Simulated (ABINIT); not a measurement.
Runs of ABINIT 10.8.3 (patched build) on LaTe. It takes space group Fm-3m (No. 225, cubic). The conventional cell has a = 6.436 Å, b = 6.436 Å, c = 6.436 Å, α = 90.00°, β = 90.00°, γ = 90.00°. La (site symmetry m-3m) is surrounded by 6 Te at 3.22 Å. Te (site symmetry m-3m) has 6 La at 3.22 Å as nearest neighbours. 

| task | level | potentials or basis | k mesh | cutoff (eV) | fine-grid cutoff | mesh quality | gap on the mesh (eV) | pressure (GPa) |
| --- | --- | --- | --- | --- | --- | --- | --- | --- |
| single point | PBE | JTH PAW PBE v2.0 | 4 × 4 × 4 | 544 | 1088.46 eV | coarse | none | 1.4 |
| single point | PBEsol | JTH PAW PBE v2.0 | 9 × 9 × 9 | 544 | 1088.46 eV | not flagged | none | -1.2 |
| band structure | revPBE | JTH PAW PBE v2.0 | 7 × 7 × 7 | 544 | 1088.46 eV | not flagged | none | 2.5 |
| single point | PBE | JTH PAW PBE v2.0 | 9 × 9 × 9 | 544 | 1088.46 eV | not flagged | none | 1.4 |
| single point | LDA | JTH PAW LDA v2.0 | 6 × 6 × 6 | 680 | 1278.94 eV | not flagged | none | (a) |

Alike in all rows: no spin polarisation; cell as given; smearing fermi-dirac 0.05 eV.

**Question.** Estimate the missing entries.

**Answer.** (a) -2.6.

Caveats: some runs use coarse meshes; the PAW data sets were made with another functional, which shifts forces and pressure a little (some runs); spin-orbit coupling is left out, which moves the levels of the heavy elements (some runs).

A k mesh can miss the band edges, and the runs leave out spin-orbit coupling on La, Te.

A gap of «none» marks a metal or a gap under the smearing width.

Wall time of the runs with 2 atoms in the input: PBE single point (2 runs), 11 to 39 s each; LDA single point, 27 s; PBEsol single point, 44 s; revPBE band structure, 2.3 min. They ran on one thread of Arm Neoverse V1. Launch command: `abinit run.abi > log 2>&1`. The times give a sense of scale, and aren't a controlled comparison. The hosts were shared with other jobs, which can slow a run.
